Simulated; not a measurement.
Crystal: NaFeO2.

```
CELL_PARAMETERS angstrom
1.50900 0.87122 5.33705
-1.50900 0.87122 5.33705
0.00000 -1.74245 5.33705
ATOMIC_POSITIONS crystal
Fe 0.50000 0.50000 0.50000
Na 0.00000 0.00000 0.00000
O 0.23486 0.23486 0.23486
O 0.76514 0.76514 0.76514
```

The cell is a database's computed one.

Base run:

```yaml
Program: an electronic-structure code
Functional: PBEsol
Potentials_or_basis: all-electron LAPW, scalar-relativistic
Cutoff: 357 eV (chosen from the basis error)
Basis_error_allowed: 0.002 eV/atom
k_mesh: 10 × 10 × 10
Occupations: fermi-dirac, width 0.05 eV
Spin: collinear spin, ferromagnetic start
Starting_moments: "[3.0, 0.0, 0.0, 0.0] μB"
Hubbard_terms: Fe d U = 4 eV
```

Its results: band gap on the k mesh 1.31 eV, indirect (least direct gap 1.48 eV); pressure 1.6 GPa; net moment 5.00 μB per cell; site moments Fe +4.15; Na +0.01; O +0.32 μB; largest force 0.031 eV/Å.

Q: The run is repeated on the same cell with these changes: hubbard terms from Fe d U = 4 eV to Fe d U = 2 eV. What comes out?

A: Band gap on the k mesh 0.56 eV, indirect (least direct gap 0.73 eV); pressure 0.9 GPa; net moment 5.00 μB per cell; site moments Fe +4.09; Na +0.01; O +0.36 μB; largest force 0.031 eV/Å.

Caveats: the magnetic state may not be the lowest; U is the effective U less J, on atomic orbitals that reach past the spheres; a cell with one magnetic atom can't hold antiferromagnetic order, which such compounds often take; the density of states is complete only up to the lowest level of the last band computed.

A k mesh can miss the band edges.

Cost: of two timed runs behind this (inputs of 4 atoms), the shorter took 2 min of wall time and the longer 2.4 min, on 4 threads of Intel Xeon at 2.5 GHz (Skylake/Cascade Lake). Launch command: `dft run input.yaml --threads 4 --pin off --max-ram 12288MiB --backend cpu --events-out ev --progress --plain --runs-dir out`. The hosts were shared with other jobs. The program was a development build.
